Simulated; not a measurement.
Runs of the program on ZnCu. The structure is cubic, space group Pm-3m (No. 221). Conventional cell: a = 2.945 Å, b = 2.945 Å, c = 2.945 Å, α = 90.00°, β = 90.00°, γ = 90.00°. Around Zn (site symmetry m-3m) lie 8 Cu at 2.55 Å. Cu (site symmetry m-3m) has 8 Zn at 2.55 Å as nearest neighbours.

```csv
level,cutoff (eV),pressure (GPa)
PBE,295,(a)
PBEsol,295,-4.5
LDA,296,-9.6
r2SCAN,295,-3.2
```

Alike in all rows: task band structure; potentials or basis all-electron LAPW, scalar-relativistic; no spin polarisation; cell as given; k mesh 9 × 9 × 9; smearing fermi-dirac 0.05 eV; basis error allowed 0.001 eV/atom.

Problem. Fill in the values left out.

Solution. (a) 2.5.

Time and hardware: 4 timed runs behind this (inputs of 2 atoms) took 11 to 14 s of wall time each, on one thread of Arm Neoverse V2. The hosts were shared, and the program was a development build.
